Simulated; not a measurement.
## Calculated quadrupolar parameters for K3ReMoO8

The cell is a computed structure from the Materials Project (it need not be an observed phase).

```yaml
crystal:
  lattice:
    - [3.01204, 1.73900, 7.07704]
    - [-3.01204, 1.73900, 7.07704]
    - [0.00000, -3.47801, 7.07704]
  atoms:
    - { symbol: K, position: [0.69766, 0.69766, 0.69766] }
    - { symbol: K, position: [0.30549, 0.30549, 0.30549] }
    - { symbol: K, position: [0.49232, 0.49232, 0.49232] }
    - { symbol: Re, position: [0.90302, 0.90302, 0.90302] }
    - { symbol: Mo, position: [0.09483, 0.09483, 0.09483] }
    - { symbol: O, position: [0.17837, 0.17837, 0.17837] }
    - { symbol: O, position: [0.82122, 0.82122, 0.82122] }
    - { symbol: O, position: [0.22424, 0.74853, 0.22424] }
    - { symbol: O, position: [0.22424, 0.22424, 0.74853] }
    - { symbol: O, position: [0.77233, 0.24569, 0.77233] }
    - { symbol: O, position: [0.77233, 0.77233, 0.24569] }
    - { symbol: O, position: [0.74853, 0.22424, 0.22424] }
    - { symbol: O, position: [0.24569, 0.77233, 0.77233] }
```

Sites (sets of like atoms) are named by element and the number of their first atom in this list.

All values are calculated (DFT, PBE, plane waves and PAW, scalar-relativistic, 420 eV cutoff, Γ-centred 4×4×4 k-points, Fermi–Dirac smearing 0.02 eV), not measured.

V_zz is the principal component of the electric field gradient with the largest magnitude, η = (V_xx − V_yy)/V_zz and C_Q = eQV_zz/h. Directions are in the Cartesian axes of the cell vectors above, for the atom listed; none is given where the gradient is under 0.02 or η is above 0.95.

Problem. What field gradients does the calculation give at each kind of site?

Solution. 

```csv
site,first atom,first shell,V_zz (10²¹ V/m²),η,"direction of V_zz (x, y, z)"
K1,1,10 O at 2.62–3.10 Å,-1.41,0.00,0.00 0.00 1.00
K2,2,10 O at 2.70–3.14 Å,-3.48,0.00,0.00 0.00 1.00
K3,3,6 O at 2.69–2.88 Å,-2.91,0.00,0.00 0.00 1.00
Re,4,4 O at 1.74 Å,0.73,0.00,0.00 0.00 1.00
Mo,5,4 O at 1.77 Å,-2.29,0.00,0.00 0.00 1.00
O6,6,1 Mo at 1.77 Å; also 1 K at 2.70 Å,0.79,0.00,0.00 0.00 1.00
O7,7,1 Re at 1.74 Å; also 1 K at 2.62 Å,2.49,0.00,0.00 0.00 1.00
O8,8,1 Mo at 1.77 Å; also 4 K at 2.69–3.10 Å,0.96,0.83,0.75 -0.43 -0.50
O10,10,1 Re at 1.74 Å; also 4 K at 2.82–3.14 Å,2.66,0.22,0.81 -0.47 -0.36
```

An axis of threefold or higher order runs through K1, K2, K3, Re, Mo and O6 and others, so V_zz lies along it and η is zero. At O10 V_zz points along its bond to Re (within 2°).

The largest force is 0.5 eV/Å, so the atoms aren't at the calculated equilibrium and relaxing them would move these values. Spin–orbit coupling is left out, which by the program's warning shifts gradients at and beside heavy atoms such as Re by some per cent, and by up to a factor of two.

Hardware: 1 thread of Arm Neoverse V2 (aarch64; 8 cores open to the job, memory cap 2.5 GiB, no GPU), a shared host with a load of 0.8 a core. Wall time 27 s, CPU time 27 s, peak memory 0.59 GiB.
